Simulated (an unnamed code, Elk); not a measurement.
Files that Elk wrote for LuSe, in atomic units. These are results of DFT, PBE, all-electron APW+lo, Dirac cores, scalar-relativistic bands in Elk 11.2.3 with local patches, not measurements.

```xyz
2
Lattice="0.0000 2.7973 2.7973 2.7973 0.0000 2.7973 2.7973 2.7973 0.0000" Properties=species:S:1:pos:R:3 pbc="T T T"
Lu    0.0000    0.0000    0.0000
Se    2.7973    2.7973    2.7973
```

Structure from Materials Project entry mp-414 (possibly hypothetical), not relaxed further.

The runs use a Γ-centred 9×9×9 k mesh, Fermi–Dirac smearing of 0.0816 eV, R·Kmax = 8 on the mean sphere radius, lmax = 10, no spin polarisation; the unnamed code's LAPW agrees with Elk's plain run of this crystal in finding no gap (where the two part, Elk's levels and gaps are left out).

LINENGY.OUT

```
Species : 1 (Lu), atom : 1
 APW functions :
  l = 0, energy derivative = 0 :   0.1500000000    
  l = 1, energy derivative = 0 :   0.1500000000    
  l = 2, energy derivative = 0 :   0.1500000000    
  l = 3, energy derivative = 0 :   0.1500000000    
  l = 4, energy derivative = 0 :   0.1500000000    
  l = 5, energy derivative = 0 :   0.1500000000    
  l = 6, energy derivative = 0 :   0.1500000000    
  l = 7, energy derivative = 0 :   0.1500000000    
  l = 8, energy derivative = 0 :   0.1500000000    
  l = 9, energy derivative = 0 :   0.1500000000    
  l = 10, energy derivative = 0 :   0.1500000000    
 local-orbital functions :
  l.o. = 1, l = 0, energy derivative = 0 :   0.1500000000    
  l.o. = 1, l = 0, energy derivative = 1 :   0.1500000000    
  l.o. = 2, l = 1, energy derivative = 0 :   0.1500000000    
  l.o. = 2, l = 1, energy derivative = 1 :   0.1500000000    
  l.o. = 3, l = 2, energy derivative = 0 :   0.1500000000    
  l.o. = 3, l = 2, energy derivative = 1 :   0.1500000000    
  l.o. = 4, l = 3, energy derivative = 0 :   0.1500000000    
  l.o. = 4, l = 3, energy derivative = 1 :   0.1500000000    
  l.o. = 5, l = 3, energy derivative = 0 :   0.1500000000    
  l.o. = 5, l = 3, energy derivative = 0 :   0.1369137298    
  l.o. = 6, l = 0, energy derivative = 0 :   0.1500000000    
  l.o. = 6, l = 0, energy derivative = 0 :   -1.746790107    
  l.o. = 7, l = 1, energy derivative = 0 :   0.1500000000    
  l.o. = 7, l = 1, energy derivative = 0 :  -0.6613882252    
  l.o. = 8, l = 3, energy derivative = 0 :   0.1500000000    
  l.o. = 8, l = 3, energy derivative = 1 :   0.1500000000    
  l.o. = 8, l = 3, energy derivative = 2 :   0.1500000000    
Species : 2 (Se), atom : 1
 APW functions :
  l = 0, energy derivative = 0 :   0.1500000000    
  l = 1, energy derivative = 0 :   0.1500000000    
  l = 2, energy derivative = 0 :   0.1500000000    
  l = 3, energy derivative = 0 :   0.1500000000    
  l = 4, energy derivative = 0 :   0.1500000000    
  l = 5, energy derivative = 0 :   0.1500000000    
  l = 6, energy derivative = 0 :   0.1500000000    
  l = 7, energy derivative = 0 :   0.1500000000    
  l = 8, energy derivative = 0 :   0.1500000000    
  l = 9, energy derivative = 0 :   0.1500000000    
  l = 10, energy derivative = 0 :   0.1500000000    
 local-orbital functions :
  l.o. = 1, l = 0, energy derivative = 0 :   0.1500000000    
  l.o. = 1, l = 0, energy derivative = 1 :   0.1500000000    
  l.o. = 2, l = 1, energy derivative = 0 :   0.1500000000    
  l.o. = 2, l = 1, energy derivative = 1 :   0.1500000000    
  l.o. = 3, l = 2, energy derivative = 0 :   0.1500000000    
  l.o. = 3, l = 2, energy derivative = 1 :   0.1500000000    
  l.o. = 4, l = 2, energy derivative = 0 :   0.1500000000    
  l.o. = 4, l = 2, energy derivative = 0 :   -1.451702564    
  l.o. = 5, l = 0, energy derivative = 0 :   0.1500000000    
  l.o. = 5, l = 0, energy derivative = 0 :   0.3588600944E-01
  l.o. = 6, l = 2, energy derivative = 0 :   0.1500000000    
  l.o. = 6, l = 2, energy derivative = 1 :   0.1500000000    
  l.o. = 6, l = 2, energy derivative = 2 :   0.1500000000
```

EVALCORE.OUT

```
Species :    1 (Lu), atom :    1
 n =  1, l =  0, k =  1 :   -2320.797852    
 n =  2, l =  0, k =  1 :   -394.4077436    
 n =  2, l =  1, k =  1 :   -376.3849432    
 n =  2, l =  1, k =  2 :   -335.3121339    
 n =  3, l =  0, k =  1 :   -89.00544772    
 n =  3, l =  1, k =  1 :   -81.04250269    
 n =  3, l =  1, k =  2 :   -72.28132390    
 n =  3, l =  2, k =  2 :   -58.78424139    
 n =  3, l =  2, k =  3 :   -56.87168997    
 n =  4, l =  0, k =  1 :   -17.32915605    
 n =  4, l =  1, k =  1 :   -14.08789347    
 n =  4, l =  1, k =  2 :   -12.09442448    
 n =  4, l =  2, k =  2 :   -6.770439832    
 n =  4, l =  2, k =  3 :   -6.406471276    
Species :    2 (Se), atom :    1
 n =  1, l =  0, k =  1 :   -458.9021495    
 n =  2, l =  0, k =  1 :   -58.53539426    
 n =  2, l =  1, k =  1 :   -52.45904906    
 n =  2, l =  1, k =  2 :   -50.92437407    
 n =  3, l =  0, k =  1 :   -7.343032609    
 n =  3, l =  1, k =  1 :   -5.265393197    
 n =  3, l =  1, k =  2 :   -5.049642710
```

Question: The reference level, the Fermi level, lies at 0.36242 Ha. How far below it, in eV, is the 2s level of the first atom?

Answer: 10742.2 eV.

Wall time with 2 atoms in the input: unnamed code, 19 s, on one thread (processor not recorded). Time covers all that its run computed. The unnamed code was a development build.
